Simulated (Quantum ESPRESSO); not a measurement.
## LuAs under changes of volume

One of the cells (22.863 Å³/atom); the others are scaled copies at fixed shape and fractional positions:

```
CELL_PARAMETERS angstrom
0.00000 2.83819 2.83819
2.83819 0.00000 2.83819
2.83819 2.83819 0.00000
ATOMIC_POSITIONS crystal
Lu 0.50000 0.50000 0.50000
As 0.00000 0.00000 0.00000
```

The cell is a database's computed one.

| Item | Value |
| --- | --- |
| Program | Quantum ESPRESSO 7.5 |
| Functional | LDA |
| Potentials or basis | SSSP 1.3 efficiency PBE |
| Cutoff | 748 eV |
| Density cutoff | 5987 eV |
| k mesh | 8 × 8 × 8 |
| Occupations | fermi-dirac, width 0.05 eV |
| Spin | no spin polarisation |

| volume (Å³/atom) | energy over the lowest point (meV/atom) | pressure (GPa) |
| --- | --- | --- |
| 21.491 | 0.00 | 0.2 |
| 21.948 | 1.62 | -1.6 |
| 22.405 | ? | ? |
| 22.863 | 19.79 | -4.9 |
| 23.320 | 35.34 | -6.3 |
| 23.777 | 54.66 | -7.6 |
| 24.234 | 77.34 | -8.6 |

Question: What does the run at 22.405 Å³/atom give?

Answer: Energy over the lowest point 8.38 meV/atom; pressure -3.3 GPa.

Worked out: A Birch-Murnaghan fit of order 3 (a polynomial in V^(-2/3)) to the other rows has its minimum at 21.58 Å³/atom with B0 = V·E''(V) = 92 GPa and B' = 4.0. It gives 8.38 meV/atom at 22.405 Å³/atom, against the run's 8.38, and -dE/dV = -3.2 GPa, against -3.3.

Energies are extrapolated to zero smearing.

Caveats: the potentials were made for another functional, which shifts forces and pressure.

Run times: 7 timed runs behind this (LDA single point; inputs of 2 atoms) took 41 to 48 s of wall time each (median 43 s), on one thread of Arm Neoverse V1. Launch command: `OMP_NUM_THREADS=1 pw.x -in pw.in > pw.out`. The hosts were shared, so the times are rough.
